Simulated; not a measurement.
Input and command of a plane-wave DFT calculation:

```yaml
crystal:
  lattice:
    - [2.9664296394, -3.4783879297, 0.0556205557]
    - [2.9664296394, 3.4783879297, 0.0556205557]
    - [0.1102158157, 0.0, 5.8781768394]
  atoms:
    - { symbol: Hg, position: [0.3319444959, 0.6680555041, 0.75] }
    - { symbol: Hg, position: [0.6680555041, 0.3319444959, 0.25] }
    - { symbol: Te, position: [0.7707545029, 0.2292454971, 0.75] }
    - { symbol: Te, position: [0.2292454971, 0.7707545029, 0.25] }
basis:
  ecutwfc: 420
kpoints:
  mp_grid: { grid: [10, 10, 8] }
hamiltonian:
  xc: pbe
scf:
  occupations: { method: gaussian, width: 0.15 }
output:
  forces: true
  stress: true
  eigenvalues: true
```

```bash
dft run input.yaml --threads 1 --pin off --max-ram 2560MiB --backend cpu --events-out ev --progress --plain --runs-dir out
```

Processor: AMD EPYC 9R45 96-Core Processor (Zen 5), 1 thread, on a host shared with other jobs.

**Question.** Estimate time, memory and problem size.

**Answer.** About 19 s on 1 thread of AMD EPYC 9R45 96-Core Processor (Zen 5) (shared host), peak memory 1 GiB. It solves 44 bands at 227 k points (the mesh reduced by the symmetry that the task leaves, which can be less than the crystal's) with about 2379 plane waves, in 6 SCF iterations.
